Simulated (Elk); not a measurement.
CoO:

```xyz
2
Lattice="-1.5080 1.5080 2.1072 1.5080 -1.5080 2.1072 1.5080 1.5080 -2.1072" Properties=species:S:1:pos:R:3 pbc="T T T"
Co    0.0000    0.0000    0.0000
O     0.0000    0.0000    2.1072
```

Base run:

```yaml
Program: Elk 11.2.3 (patched build)
Functional: PBEsol
Potentials_or_basis: APW+lo
rgkmax: 8
k_mesh: 9 × 9 × 9
Occupations: fermi-dirac, width 0.05 eV
Spin: collinear spin, ferromagnetic start
Seed_fields_in_the_spheres: "[2.0, 0.0] a.u."
```

Its results: band gap on the k mesh none (metal or under the smearing width); net moment 2.91 μB per cell; site moments Co +2.55; O +0.31 μB.

Question: The run is repeated on the same cell with these changes: hubbard terms from none to Co d U = 6 eV. What comes out?

Answer: Band gap on the k mesh none (metal or under the smearing width); net moment -1.00 μB per cell; site moments Co -0.88; O -0.12 μB.

Caveats: no other magnetic states were tried; a cell with one magnetic atom can't hold antiferromagnetic order, which such compounds often take; some core charge leaks from the spheres; semilocal functionals often make such compounds metallic where correlation or magnetic order opens a gap, which also shifts bond lengths (some runs); the moments came out against the seed fields (some runs); their overall sign has no meaning (some runs).

Timing: of two timed runs behind this (inputs of 2 atoms), the shorter needed 5.5 min of wall time and the longer 6.3 min, on 2 threads of Intel Xeon Platinum 8375C (Ice Lake). Launch command: `OMP_NUM_THREADS=2 elk`. The hosts were shared with other jobs.
